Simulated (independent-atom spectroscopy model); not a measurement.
**PbCO₃: ion backscattering**

Material: PbCO₃, density 6.604 g/cm³ (from a DFT-relaxed cell). Calculated for a thin film: kinematic factor at the mean atomic weight, Rutherford cross section in the laboratory frame with L'Ecuyer screening, area = atoms × cross section. Energy loss, isotope splitting and nuclear resonances are left out, resolution is ideal, and atoms about as light as the ion give no peak.

Conditions: 0.2 MeV ¹H ions, scattering angle 165°.

| energy (keV) | assignment | relative intensity | kinematic factor | cross section (b/sr) |
| --- | --- | --- | --- | --- |
| 143.7 | C | 0.58 | 0.7185 | 1.19 |
| 156.1 | O | 3.1 | 0.7805 | 2.12 |
| 196.2 | Pb | 100.0 | 0.9811 | 206 |

Q: How do the shares of the listed intensity compare with the atomic fractions?

A: Pb: 96.5 % of the intensity, 20.0 % of the atoms; O: 3.0 % of the intensity, 60.0 % of the atoms; C: 0.6 % of the intensity, 20.0 % of the atoms. The Rutherford cross section grows roughly as Z².
